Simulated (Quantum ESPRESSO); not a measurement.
Crystal: Mo2C.

```
CELL_PARAMETERS angstrom
3.05605 0.00000 0.00000
-1.52802 2.64662 0.00000
0.00000 0.00000 4.63896
ATOMIC_POSITIONS crystal
Mo 0.66667 0.33333 0.75023
Mo 0.33333 0.66667 0.24977
C 0.00000 0.00000 0.50000
```

The cell comes from a database or a generator and needn't be the stable form of this composition.

Base run:

```yaml
Program: Quantum ESPRESSO 7.5
Functional: PBEsol
Potentials_or_basis: GBRV 1.5 PBEsol
Cutoff: 612 eV
Density_cutoff: 4898 eV
k_mesh: 10 × 10 × 6
Occupations: fermi-dirac, width 0.05 eV
Spin: no spin polarisation
Hubbard_terms: Mo d U = 1 eV
```

Its results: band gap on the k mesh none (metal or under the smearing width); pressure -6.5 GPa; largest force 0.127 eV/Å.

After a change of settings the same cell gave: band gap on the k mesh none (metal or under the smearing width); pressure -5.7 GPa; largest force 0.084 eV/Å. Which change was it?
A. hubbard terms from Mo d U = 1 eV to Mo d U = 5 eV
B. hubbard terms from Mo d U = 1 eV to none
C. hubbard terms from Mo d U = 1 eV to Mo d U = 8 eV

A.

Caveats: U without spin polarisation on a metal has little footing; the U is typed as a test and isn't derived for this compound.

Wall-clock times with 3 atoms in the input: PBEsol single point, 36 s; PBEsol+U single point (7 runs), 52 to 99 s each. They ran on 2 MPI ranks of Intel Xeon at 2.5 GHz (Skylake/Cascade Lake). Each time covers all that its run computed. The hosts were shared, so the times are rough.
